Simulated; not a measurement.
**ThTe under changes of volume**

One of the cells (28.833 Å³/atom); the others are scaled copies at fixed shape and fractional positions:

```xyz
2
Lattice="3.8634 0.0000 0.0000 0.0000 3.8634 0.0000 0.0000 0.0000 3.8634" Properties=species:S:1:pos:R:3 pbc="T T T"
Th    1.9317    1.9317    1.9317
Te    0.0000    0.0000    0.0000
```

| Item | Value |
| --- | --- |
| Program | unnamed code |
| Functional | PBE |
| Potentials or basis | built-in PAW |
| Cutoff | 420 eV (not typed: the program's choice for these potentials) |
| k mesh | 7 × 7 × 7 |
| Occupations | fermi-dirac, width 0.05 eV |
| Spin | no spin polarisation |

```tsv
volume (Å³/atom)	energy over the lowest point (meV/atom)	pressure (GPa)
27.137	?	?
27.702	8.04	3.0
28.267	0.90	1.1
28.833	0.00	-0.6
29.398	4.72	-2.1
29.963	14.49	-3.4
```

Task: What does the run at 27.137 Å³/atom give?

Result: Energy over the lowest point 22.13 meV/atom; pressure 5.1 GPa.

Worked out: A Birch-Murnaghan fit of order 3 (a polynomial in V^(-2/3)) to the other rows has its minimum at 28.63 Å³/atom with B0 = V·E''(V) = 84 GPa and B' = 4.3. It gives 22.12 meV/atom at 27.137 Å³/atom, against the run's 22.13, and -dE/dV = 5.0 GPa, against 5.1.

Energies are extrapolated to zero smearing.

Timing: 6 timed runs behind this (PBE single point; inputs of 2 atoms) needed 0.94 to 1.1 s of wall time each (median 1 s), on 2 threads of Arm Neoverse V1. Launch command: `dft run input.yaml --threads 2 --pin off --max-ram 5120MiB --backend cpu --events-out ev --progress --plain --runs-dir out`. The hosts were shared, so the times are rough. The program was a development build.
